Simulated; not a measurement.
Ba$_{2}$N: frozen-core PAW against all-electron methods

```yaml
crystal:
  lattice:
    - [1.99540, 1.15204, 7.35967]
    - [-1.99540, 1.15204, 7.35967]
    - [0.00000, -2.30409, 7.35967]
  atoms:
    - { symbol: Ba, position: [0.26690, 0.26690, 0.26690] }
    - { symbol: Ba, position: [0.73310, 0.73310, 0.73310] }
    - { symbol: N, position: [0.00000, 0.00000, 0.00000] }
```

Atom numbers follow the list: Ba1, Ba2, N3.

The conventional cell has a = 3.991 Å, b = 3.991 Å, c = 22.079 Å, α = 90.00°, β = 90.00°, γ = 120.00°. Ba (atom 1) is surrounded by 3 N at 2.73 Å. Around N (atom 3) lie 6 Ba at 2.73 Å.

The cell is COD entry 1535917, as deposited and not checked against the literature; nothing was relaxed.

No spin–orbit coupling, which matters for the heavy atoms here.

All numbers are computed: DFT, LDA, PAW with the program's default frozen-core files, scalar-relativistic; DFT, LDA, all-electron LAPW, scalar-relativistic.

For PAW: a Γ-centred 9×9×9 k mesh, Fermi–Dirac smearing of 0.02 eV, cutoff 420 eV, no spin polarisation; the PAW files were made with PBE, and the program remakes their frozen cores for this functional. LAPW targets a basis error of 1 meV/atom. The runs share mesh, smearing and spin set-up. Plane-wave (PAW) pressures include the program's estimate of the Pulay term.

Stress and pressure are positive in compression.

Levels count from the Fermi level.

PAW results:

| quantity | PAW |
| --- | --- |
| pressure (GPa) | -1.92 |
| stress xx (GPa) | -2.38 |
| stress zz (GPa) | -0.99 |
| force on Ba1, z (eV/Å) | 0.224 |
| highest filled level at T (eV) | -0.675 |
| lowest empty level at T (eV) | 0.352 |
| highest filled level at S2 (eV) | -1.522 |
| lowest empty level at S2 (eV) | 0.798 |
| highest filled level at Γ (eV) | -1.523 |
| lowest empty level at Γ (eV) | 1.705 |

**Question.** What does full-potential LAPW give for the same quantities?

**Answer.** 
```tsv
quantity	LAPW
pressure (GPa)	-1.91
stress xx (GPa)	-2.37
stress zz (GPa)	-0.98
force on Ba1, z (eV/Å)	0.223
highest filled level at T (eV)	-0.674
lowest empty level at T (eV)	0.353
highest filled level at S2 (eV)	-1.522
lowest empty level at S2 (eV)	0.798
highest filled level at Γ (eV)	-1.522
lowest empty level at Γ (eV)	1.705
```

Timing: of two timed runs behind this (inputs of 3 atoms), the shorter took 29 s of wall time and the longer 70 s, on one thread of Arm Neoverse V2. Launch command: `dft run input.yaml --threads 1 --pin off --max-ram 4096MiB --backend cpu --events-out ev --progress --plain --runs-dir out`. The hosts were shared with other jobs. The program was a development build.
